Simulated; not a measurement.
Relaxation: NaRuO2

input.yaml:

```yaml
crystal:
  lattice:
    - [1.495945, 2.591052, 0.0]
    - [-1.495945, 2.591052, 0.0]
    - [0.0, -1.727365, 5.449346]
  atoms:
    - { symbol: Ru, position: [0.5, 0.5, 0.5], spin: 2, spin_axis: [0.0, -0.30217, 0.95325] }
    - { symbol: Na, position: [0.0, 0.0, 0.0] }
    - { symbol: O, position: [0.235, 0.235, 0.705] }
    - { symbol: O, position: [0.765, 0.765, 0.295] }
kpoints:
  mp_grid: { grid: [7, 7, 7], shift: [0, 0, 0] }
magnetization:
  noncollinear: true
  spin_orbit: true
scf:
  occupations: { method: fermi_dirac, width: 0.0368 }
  lower_state_search: "off"
hamiltonian:
  pseudopotentials: { kind: paw_fr }
  xc: pbe
basis:
  ecutwfc: 420
  fft_grid_basis: typed
relax:
  max_steps: 80
output:
  forces: true
  stress: true
  eigenvalues: true
  bader: true
  populations: true
  elf: true
  write_potential: true
  volumetric_format: npy
  dos:
    e_range: [-12, 8]
    de: 0.05
    projected: { site_lists: { Na: [Na], O: [O], Ru: [Ru] } }
    method: { smearing: { sigma: 0.1, scheme: gaussian } }
  write_density: true
checkpoint:
  read: saved_state
```

Run with:

```bash
dft run input.yaml --threads 2 --pin off --max-ram 3584MiB --backend cpu --events-out ev --progress --plain --runs-dir out
```

Origin of the cell: a database entry, scaled a little.

The saved state is a converged single point of the same cell. Its moments changed on the way.

Steps:

| step | ΔF (meV/atom) | max force component (eV/Å) | SCF iterations | step was |
| --- | --- | --- | --- | --- |
| 1 | 0.0 | 0.991 | 12 | accepted |
| 2 | -13.6 | 0.395 | 21 | accepted |
| 3 | -16.0 | 0.031 | 6 | accepted |
| 4 | -16.0 | 0.000 | 5 | accepted |

Step 1, with forces in eV/Å:

```xyz
4
Lattice="1.496 2.591 0.000 -1.496 2.591 0.000 0.000 -1.727 5.449" Properties=species:S:1:pos:R:3:forces:R:3 pbc="T T T" step=1
Ru    0.000    1.727    2.725    0.000    0.000    0.000
Na    0.000    0.000    0.000    0.000    0.000    0.000
O     0.000    0.000    3.842    0.000    0.001    0.991
O     0.000    3.455    1.608    0.000   -0.001   -0.991
```

Step 2, with forces in eV/Å:

```xyz
4
Lattice="1.496 2.591 0.000 -1.496 2.591 0.000 0.000 -1.727 5.449" Properties=species:S:1:pos:R:3:forces:R:3 pbc="T T T" step=2
Ru    0.000    1.727    2.725    0.000    0.000    0.000
Na    0.000    0.000    0.000    0.000    0.000    0.000
O     0.000    0.000    3.881    0.000    0.001    0.395
O     0.000    3.455    1.569    0.000   -0.001   -0.395
```

Step 3, with forces in eV/Å:

```xyz
4
Lattice="1.496 2.591 0.000 -1.496 2.591 0.000 0.000 -1.727 5.449" Properties=species:S:1:pos:R:3:forces:R:3 pbc="T T T" step=3
Ru    0.000    1.727    2.725    0.000    0.000    0.000
Na    0.000    0.000    0.000    0.000    0.000    0.000
O     0.000    0.000    3.906    0.000    0.000   -0.031
O     0.000    3.455    1.543    0.000    0.000    0.031
```

Step 4, with forces in eV/Å:

```xyz
4
Lattice="1.496 2.591 0.000 -1.496 2.591 0.000 0.000 -1.727 5.449" Properties=species:S:1:pos:R:3:forces:R:3 pbc="T T T" step=4
Ru    0.000    1.727    2.725    0.000    0.000    0.000
Na    0.000    0.000    0.000    0.000    0.000    0.000
O     0.000    0.000    3.905    0.000    0.000    0.000
O     0.000    3.455    1.545    0.000    0.000    0.000
```

- Free energy lowered by: 16.0 meV/atom
- Final pressure: 5.25 GPa
- Relaxation steps listed: 4
- Gap on the mesh: none (metal)
- Total moment: 0.98 μB

Caveats: the SCF threshold is looser than advised for a stress; the k mesh is coarse if the cell is a metal; the relaxation held the start's symmetry, so the end may be a saddle point.

Time: 5.6 min on 2 threads of Arm Neoverse V1, on a shared host, peak memory 0.66 GiB, from a saved density.
